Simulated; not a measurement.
**Epitaxial strain in Zr2Au: moduli and critical thickness**

The calculation used DFT PBE, scalar-relativistic, plane waves, PAW. Settings: 420 eV cutoff, 10×10×4 k-mesh, Gaussian smearing of 0.10 eV, no spin polarisation.

Starting point, cell and atoms relaxed:

```
Zr Au
1.0
     3.30854    0.00000    0.00000
     0.00000    3.30854    0.00000
     0.00000    0.00000   11.68487
Zr Au
4 2
Cartesian
  0.0000 0.0000 3.9681
  1.6543 1.6543 1.8743
  1.6543 1.6543 9.8105
  0.0000 0.0000 7.7168
  0.0000 0.0000 0.0000
  1.6543 1.6543 5.8424
```

The a-b plane is strained alike in both directions, as on a substrate, while c and the atoms relax within the symmetry that the strain leaves. Stress is positive in compression; energies are free energies at the smearing used, per atom. In a metal the modulus and the response of c depend on the k mesh and the smearing, and in simple metals such as Al they can be off by tens of per cent.

Spin–orbit coupling is left out, which can shift energies with elements as heavy as these.

```
strain (%) c (Å)  σ in plane (GPa)  ΔE (meV/atom)
      -4.5  12.5002              3.45          23.30
      -3.0  12.2180              2.53          10.92
      -1.5  11.9476              1.38           3.07
      +0.0  11.6849              0.08           0.00
      +1.5  11.4386             -1.49           2.74
      +3.0  11.1845             -2.90          11.44
```

Q: Get the biaxial modulus twice, from the stresses and from the energies of the innermost pair.

A: From stress: M = −Δσ/Δε = (1.38 − (-1.49)) / 0.030 = 96 GPa. Two in-plane directions each store σε/2, so the energy density is Mε²: M = (mean ΔE)/(V ε²) = 2.90 meV / (21.318 Å³ × 0.015²) × 0.16022 GPa Å³/meV = 97 GPa. The two agree.

Q: How well does Mε², with M from the stresses, predict the outermost points?

A: 25.8 meV predicted against 23.3 computed at -4.5 %; 11.5 meV predicted against 11.4 computed at +3.0 %. The departures hold terms beyond second order and the noise of the energies.

Q: How does c respond, and up to what thickness can a film with 1 % or 2 % misfit stay coherent on a thick substrate?

A: c answers with ε_c = −1.45 ε. In an isotropic solid that ratio is 2ν/(1 − ν), so ν = r/(2 + r) = 0.42. A film of thickness h stores Mε²h per area, 9.6 mJ/m² per nm at 1 %. The Matthews–Blakeslee balance for pure edge misfit dislocations, h = b/(8πf(1 + ν)) × (ln(h/b) + 1), with b taken as the in-plane vector a = 3.31 Å, solved by iteration, gives 3.0 nm at f = 1 % and 1.0 nm at 2 %. This is an isotropic estimate in which the moduli cancel; the real Burgers vector, glide system, anisotropy and slow kinetics can shift it by a factor of a few, mostly upward.

Wall time of the runs with 6 atoms in the input, where recorded: PBE single point, 22 s; PBE cell relaxation (5 runs), 96 s to 2.3 min each. They ran on one thread (processor not recorded). This isn't a like-for-like benchmark. The program was a development build.
